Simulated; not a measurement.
# MoF3 (Pm-3m): one cell under locks on the spin (series 2)

What does it cost to force the spins of MoF3 (Pm-3m) into other sizes and orders? Cell and atoms stay fixed.

Computed with an electronic-structure code (DFT PBE+U (U_eff = 1 eV on Mo d), plane waves, PAW, unless a step's input says otherwise).

## 1. The system as given

Symmetry: Pm-3m, No. 221, cubic system. Conventional cell: a = 3.899 Å, b = 3.899 Å, c = 3.899 Å, α = 90.00°, β = 90.00°, γ = 90.00°. Around Mo (site symmetry m-3m) lie 6 F at 1.95 Å. Around F (site symmetry 4/mmm) lie 2 Mo at 1.95 Å.

As a file:

```cif
data_structure
_symmetry_space_group_name_H-M 'Pm-3m'
_symmetry_Int_Tables_number 221
_cell_length_a 3.8985
_cell_length_b 3.8985
_cell_length_c 3.8985
_cell_angle_alpha 90.000
_cell_angle_beta 90.000
_cell_angle_gamma 90.000
_cell_volume 59.25
loop_
_atom_site_label
_atom_site_type_symbol
_atom_site_symmetry_multiplicity
_atom_site_Wyckoff_symbol
_atom_site_fract_x
_atom_site_fract_y
_atom_site_fract_z
_atom_site_occupancy
Mo1 Mo 1 a 0.00000 0.00000 0.00000 1
F1 F 3 d 0.50000 0.00000 0.00000 1
```

The runs: site moments held (series factor 0.8; the input gives the size); site moments held (series factor 0.3; the input gives the size); total moment held at first, then free, 1.50 μB per cell; ferromagnetic start, free, default search; total moment locked, 0.75 μB per cell.

An earlier series on this cell reached its lowest free state from «ferromagnetic start, free, symmetry kept, no search», perhaps among other starts.

## 2. Site moments held (series factor 0.8; the input gives the size)

Input file input.yaml:

```yaml
crystal:
  lattice:
    - [3.89850041, 0.0, 0.0]
    - [0.0, 3.89850041, 0.0]
    - [0.0, 0.0, 3.89850041]
  atoms:
    - { symbol: Mo, position: [0.0, 0.0, 0.0], spin: 1.24 }
    - { symbol: F, position: [0.5, 0.0, 0.0] }
    - { symbol: F, position: [0.0, 0.5, 0.0] }
    - { symbol: F, position: [0.0, 0.0, 0.5] }
basis:
  ecutwfc: 420
  ecutrho_ratio: 4
kpoints:
  mp_grid: { grid: [5, 5, 5] }
hamiltonian:
  xc: pbe
  hubbard:
    sites:
      - { site: 0, l: d, u_eff: 1.0, starting_ns: [{ spin: up, occupation_matrix: s0up }, { spin: down, occupation_matrix: s0down }] }
    occupation_matrices:
      s0up:
        matrix:
          - [0.02, 0.0, 0.0, 0.0, 0.0]
          - [0.0, 0.97, 0.0, 0.0, 0.0]
          - [0.0, 0.0, 0.97, 0.0, 0.0]
          - [0.0, 0.0, 0.0, 0.02, 0.0]
          - [0.0, 0.0, 0.0, 0.0, 0.97]
      s0down:
        matrix:
          - [0.02, 0.0, 0.0, 0.0, 0.0]
          - [0.0, 0.02, 0.0, 0.0, 0.0]
          - [0.0, 0.0, 0.02, 0.0, 0.0]
          - [0.0, 0.0, 0.0, 0.02, 0.0]
          - [0.0, 0.0, 0.0, 0.0, 0.02]
    ns_hold: { iters: 8 }
scf:
  occupations: { method: gaussian, width: 0.05 }
  lower_state_search: "off"
  max_iter: 150
output:
  forces: true
  stress: true
  eigenvalues: true
  populations: true
  hubbard: { sites: [{ site: 0, l: d }] }
magnetization:
  spin_polarized: true
  spin_locking: { lock_spins: true }
```

The typed matrices put 0.97 on the chosen orbitals and 0.02 on the others, and are held for 8 cycles. The lock stays on to the end, so the result is a constrained state.

On the command line:

```
dft run input.yaml --threads 2 --pin off --max-ram 3072MiB --backend cpu --events-out ev --progress --plain --runs-dir out
```

The program printed, shortened:

```text
Warning: output.stress: scf.convergence.dr2_threshold = 1e-7 eV (the SCF's general default) is looser than the 4e-10 eV advised for a printed stress (1e-10 eV for each atom of the cell: 4). What an SCF threshold leaves in a stress goes as its square root, and in the free energy as the [...]
Warning: output.stress: the lock of the moments that magnetization.spin_locking holds to the close lets an SCF meet its threshold on dr2 anywhere within the lock's freeze window, and the stress can move with the moments there: no threshold on dr2 bounds that. The window is the square root [...]
Warning: RAYON_NUM_THREADS=2 ignored (pool sized by the plan → 2); use --threads N
Mo: projections on atomic orbitals take those of the free atom [Ar 3d10] 4s2 4p6 4d5 5s1, of charge +0.00 (hamiltonian.pseudopotentials.projection_atoms); the dataset's partial waves leave at most 6.0e-6 of an orbital's norm unspanned inside its sphere
F: projections on atomic orbitals take those of the free atom [He] 2s2 2p5, of charge +0.00 (hamiltonian.pseudopotentials.projection_atoms); the dataset's partial waves leave at most 1.6e-8 of an orbital's norm unspanned inside its sphere
[...]
Pseudopotentials: kind: paw
Pseudopotential: Mo, paw, valence charge 14, recommended cutoff 420 eV (normal), Mo.paw
Pseudopotential: F, paw, valence charge 7, recommended cutoff 420 eV (normal), F.paw
Functional definition: PBE
[...]
Crystal: 4 atoms, lattice volume = 59.251 Å³
Basis set: ecut = 420 eV, 1189 PW (Γ), exchange–correlation on 54×54×54 points (8 copies of the dense FFT grid, shifted against one another)
Bands: 23, of which v1, the nominal top of the filled ones, is band 18 counted from 1 (17 counted from 0)
[...]
  electrons in the specified blocks: 3.0500 specified, 4.3254 found
  site 0 (l=d) ↑: largest change of an orbital's occupation 0.2138; electrons 2.9500 specified, 3.2487 found; spectral distance 0.3114
  site 0 (l=d) ↓: largest change of an orbital's occupation 0.2125; electrons 0.1000 specified, 1.0766 found; spectral distance 0.4379
--- Forces (eV/Å), atoms counted from 1 ---
  atom   1  Mo    -0.00000000     0.00000000    -0.00000000
  atom   2  F      0.00000000    -0.00000000    -0.00000000
  atom   3  F      0.00000000    -0.00000000    -0.00000000
  atom   4  F      0.00000000    -0.00000000    -0.00000000
[...]
--- Stress (GPa, compression-positive) ---
       22.936672      -0.000000       0.000000
       -0.000000      22.936672       0.000000
        0.000000       0.000000      22.936672
  P = ⅓ Tr σ = 22.9367 GPa (229.367 kbar)
--- Band table (eV; the first three rows and the last of 20) ---
[... band rows left out ...]
[...]
Occupation matrices written to <dir>
--- Löwdin populations: 4 sites ---
  site symbol       q [e]    m [muB]
     0     Mo     12.6043     2.1809
     1      F      7.4200     0.1032
     2      F      7.4200     0.1032
     3      F      7.4200     0.1032
  spilling = 0.003875 (of n_electrons = 35.000000)
--- Occupation matrices: 1 shell (run DFT+U table (all-electron-ortho-atomic); ε = 2.85e-5) ---
  Mo0 d_4D: site group Oh (m-3m)
  Mo0 d_4D up     Tr n = 3.2487  λ = 0.234 0.234 0.927 0.927 0.927  [2× z2 0.50 (Eg 1.00) Eg(1.00) | 3× xz 0.33 (T2g 1.00) T2g(1.00)]
  Mo0 d_4D dn     Tr n = 1.0766  λ = 0.204 0.204 0.204 0.232 0.232  [3× xz 0.33 (T2g 1.00) T2g(1.00) | 2× z2 0.50 (Eg 1.00) Eg(1.00)]
  specified occupation → Mo0 d_4D up: matrix, ‖Δ‖_F = 0.3114, Tr Δ = -0.2987, displaced = 0.2783, d_λ = 0.3114; orbital distance = 0.0000
  specified occupation → Mo0 d_4D dn: matrix, ‖Δ‖_F = 0.4379, Tr Δ = -0.9766, displaced = 0.4883, d_λ = 0.4379; orbital distance = 0.0000
  Tr n, λ and their labels are of the run-group-symmetrised matrices; stabiliser: 48 of 96 elements of G0×{1,Θ} (closed), max defect 1.9e-15 at τ = 6.0e-6
```

It took 12 s on 2 threads of Arm Neoverse N1, shared host; peak memory 0.36 GiB.

It ends with no gap, pressure 22.9 GPa, moments in spheres Mo 1.24; F 0.10 μB, largest force component 0.00 eV/Å, 48 symmetry operations imposed.

The shells' filling, with natural orbitals sorted by occupation:

```csv
shell,channel,electrons,over 0.8,0.2 to 0.8,under 0.2
Mo 4d (atom 1),up,3.25,3,2,0
Mo 4d (atom 1),down,1.08,0,5,0
```

## 3. Site moments held (series factor 0.3; the input gives the size)

Input file input.yaml:

```yaml
crystal:
  lattice:
    - [3.89850041, 0.0, 0.0]
    - [0.0, 3.89850041, 0.0]
    - [0.0, 0.0, 3.89850041]
  atoms:
    - { symbol: Mo, position: [0.0, 0.0, 0.0], spin: 0.46 }
    - { symbol: F, position: [0.5, 0.0, 0.0] }
    - { symbol: F, position: [0.0, 0.5, 0.0] }
    - { symbol: F, position: [0.0, 0.0, 0.5] }
basis:
  ecutwfc: 420
  ecutrho_ratio: 4
kpoints:
  mp_grid: { grid: [5, 5, 5] }
hamiltonian:
  xc: pbe
  hubbard: { sites: [{ site: 0, l: d, u_eff: 1.0 }] }
scf:
  occupations: { method: gaussian, width: 0.05 }
  lower_state_search: "off"
  max_iter: 150
output:
  forces: true
  stress: true
  eigenvalues: true
  populations: true
  hubbard: { sites: [{ site: 0, l: d }] }
magnetization:
  spin_polarized: true
  spin_locking: { lock_spins: true }
```

The lock stays on to the end, so the result is a constrained state.

On the command line:

```
dft run input.yaml --threads 2 --pin off --max-ram 3072MiB --backend cpu --events-out ev --progress --plain --runs-dir out
```

The program printed, shortened:

```text
Warning: output.stress: scf.convergence.dr2_threshold = 1e-7 eV (the SCF's general default) is looser than the 4e-10 eV advised for a printed stress (1e-10 eV for each atom of the cell: 4). What an SCF threshold leaves in a stress goes as its square root, and in the free energy as the [...]
Warning: output.stress: the lock of the moments that magnetization.spin_locking holds to the close lets an SCF meet its threshold on dr2 anywhere within the lock's freeze window, and the stress can move with the moments there: no threshold on dr2 bounds that. The window is the square root [...]
Warning: RAYON_NUM_THREADS=2 ignored (pool sized by the plan → 2); use --threads N
Mo: projections on atomic orbitals take those of the free atom [Ar 3d10] 4s2 4p6 4d5 5s1, of charge +0.00 (hamiltonian.pseudopotentials.projection_atoms); the dataset's partial waves leave at most 6.0e-6 of an orbital's norm unspanned inside its sphere
F: projections on atomic orbitals take those of the free atom [He] 2s2 2p5, of charge +0.00 (hamiltonian.pseudopotentials.projection_atoms); the dataset's partial waves leave at most 1.6e-8 of an orbital's norm unspanned inside its sphere
[...]
[... 2 set-up lines as earlier in the session ...]
[...]
WARN: magnetisation constraint 0 stalled: max|Δm| = 4.73e-2 μB after 5.66e-2 (insufficient decrease); penalty doubled to λ_eff = 2.000 eV/μB² (escalation 1) — a constraint that keeps stalling ends the run as non-convergence; consider a larger constraint lambda
[...]
E sigma→0 (E₀):  -7379.516637 eV
Entropy (-TS):   -0.014836 eV (-3.709 meV/atom)
Fermi energy:    8.010150 eV
[...]
--- Forces (eV/Å), atoms counted from 1 ---
  atom   1  Mo    -0.00000000     0.00000000    -0.00000000
  atom   2  F      0.00000000    -0.00000000     0.00000000
  atom   3  F      0.00000000    -0.00000000     0.00000000
  atom   4  F      0.00000000     0.00000000    -0.00000000
[...]
--- Stress (GPa, compression-positive) ---
       17.759150       0.000000      -0.000000
        0.000000      17.759150      -0.000000
        0.000000       0.000000      17.759150
  P = ⅓ Tr σ = 17.7592 GPa (177.592 kbar)
--- Band table (eV; the first three rows and the last of 20) ---
[... band rows left out ...]
[...]
Occupation matrices written to <dir>
--- Löwdin populations: 4 sites ---
  site symbol       q [e]    m [muB]
     0     Mo     12.7231     0.8061
     1      F      7.3881     0.0401
     2      F      7.3881     0.0401
     3      F      7.3881     0.0401
  spilling = 0.003220 (of n_electrons = 35.000000)
--- Occupation matrices: 1 shell (run DFT+U table (all-electron-ortho-atomic); ε = 1.50e-3) ---
  Mo0 d_4D: site group Oh (m-3m)
  Mo0 d_4D up     Tr n = 2.6244  λ = 0.230 0.230 0.722 0.722 0.722  [2× z2 0.50 (Eg 1.00) Eg(1.00) | 3× xz 0.33 (T2g 1.00) T2g(1.00)]
  Mo0 d_4D dn     Tr n = 1.8208  λ = 0.229 0.229 0.454 0.454 0.454  [2× z2 0.50 (Eg 1.00) Eg(1.00) | 3× xz 0.33 (T2g 1.00) T2g(1.00)]
  Tr n, λ and their labels are of the run-group-symmetrised matrices; stabiliser: 48 of 96 elements of G0×{1,Θ} (closed), max defect 1.7e-15 at τ = 3.2e-4
```

Wall time 11 s (2 threads of Arm Neoverse N1, shared host); peak memory 0.37 GiB.

End state: no gap, pressure 17.8 GPa, moments in spheres Mo 0.46 μB, largest force component 0.00 eV/Å, 48 symmetry operations imposed. The constraint stalled on the way, as the log tells.

How the shells are filled (orbitals counted by the eigenvalues of the occupation matrices):

```csv
shell,channel,electrons,over 0.8,0.2 to 0.8,under 0.2
Mo 4d (atom 1),up,2.62,0,5,0
Mo 4d (atom 1),down,1.82,0,5,0
```

## 4. Total moment held at first, then free, 1.50 μB per cell

input.yaml: that of step 3 with these lines changed.

```diff
@@ -6,3 +6,3 @@
   atoms:
-    - { symbol: Mo, position: [0.0, 0.0, 0.0], spin: 0.46 }
+    - { symbol: Mo, position: [0.0, 0.0, 0.0], spin: 1.5 }
     - { symbol: F, position: [0.5, 0.0, 0.0] }
@@ -30,2 +30,3 @@
   spin_polarized: true
-  spin_locking: { lock_spins: true }
+  initial_magnetization: 1.5
+  spin_locking: { lock_magnetization: soft, n_iters: 6 }
```

The lock is temporary (n_iters 6) and is released on the way.

On the command line:

```
dft run input.yaml --threads 2 --pin off --max-ram 3072MiB --backend cpu --events-out ev --progress --plain --runs-dir out
```

The program printed, shortened:

```text
Warning: output.stress: scf.convergence.dr2_threshold = 1e-7 eV (the SCF's general default) is looser than the 4e-10 eV advised for a printed stress (1e-10 eV for each atom of the cell: 4). What an SCF threshold leaves in a stress goes as its square root, and in the free energy as the [...]
Warning: RAYON_NUM_THREADS=2 ignored (pool sized by the plan → 2); use --threads N
Mo: projections on atomic orbitals take those of the free atom [Ar 3d10] 4s2 4p6 4d5 5s1, of charge +0.00 (hamiltonian.pseudopotentials.projection_atoms); the dataset's partial waves leave at most 6.0e-6 of an orbital's norm unspanned inside its sphere
F: projections on atomic orbitals take those of the free atom [He] 2s2 2p5, of charge +0.00 (hamiltonian.pseudopotentials.projection_atoms); the dataset's partial waves leave at most 1.6e-8 of an orbital's norm unspanned inside its sphere
[...]
[... 2 set-up lines as earlier in the session ...]
[...]
  atom   4  F      0.00000000     0.00000000    -0.00000000
[...]
--- Stress (GPa, compression-positive) ---
       16.912700      -0.000000       0.000000
       -0.000000      16.912700       0.000000
        0.000000       0.000000      16.912700
  P = ⅓ Tr σ = 16.9127 GPa (169.127 kbar)
--- Band table (eV; the first three rows and the last of 20) ---
[... band rows left out ...]
[...]
Occupation matrices written to <dir>
--- Löwdin populations: 4 sites ---
  site symbol       q [e]    m [muB]
     0     Mo     12.7515     0.1080
     1      F      7.3821     0.0036
     2      F      7.3821     0.0036
     3      F      7.3821     0.0036
  spilling = 0.002922 (of n_electrons = 35.000000)
--- Occupation matrices: 1 shell (run DFT+U table (all-electron-ortho-atomic); ε = 4.89e-5) ---
  Mo0 d_4D: site group Oh (m-3m)
  Mo0 d_4D up     Tr n = 2.2913  λ = 0.229 0.229 0.611 0.611 0.611  [2× z2 0.50 (Eg 1.00) Eg(1.00) | 3× xz 0.33 (T2g 1.00) T2g(1.00)]
  Mo0 d_4D dn     Tr n = 2.1835  λ = 0.228 0.228 0.576 0.576 0.576  [2× z2 0.50 (Eg 1.00) Eg(1.00) | 3× xz 0.33 (T2g 1.00) T2g(1.00)]
  Tr n, λ and their labels are of the run-group-symmetrised matrices; stabiliser: 48 of 96 elements of G0×{1,Θ} (closed), max defect 1.5e-15 at τ = 1.0e-5
```

Wall time 5.6 s (2 threads of Arm Neoverse N1, shared host); peak memory 0.36 GiB.

Result: no gap, pressure 16.9 GPa, moments in spheres Mo 0.06 μB, largest force component 0.00 eV/Å, 48 symmetry operations imposed.

The shells' filling, with natural orbitals sorted by occupation:

```csv
shell,channel,electrons,over 0.8,0.2 to 0.8,under 0.2
Mo 4d (atom 1),up,2.29,0,5,0
Mo 4d (atom 1),down,2.18,0,5,0
```

[end of part 1 of 2]
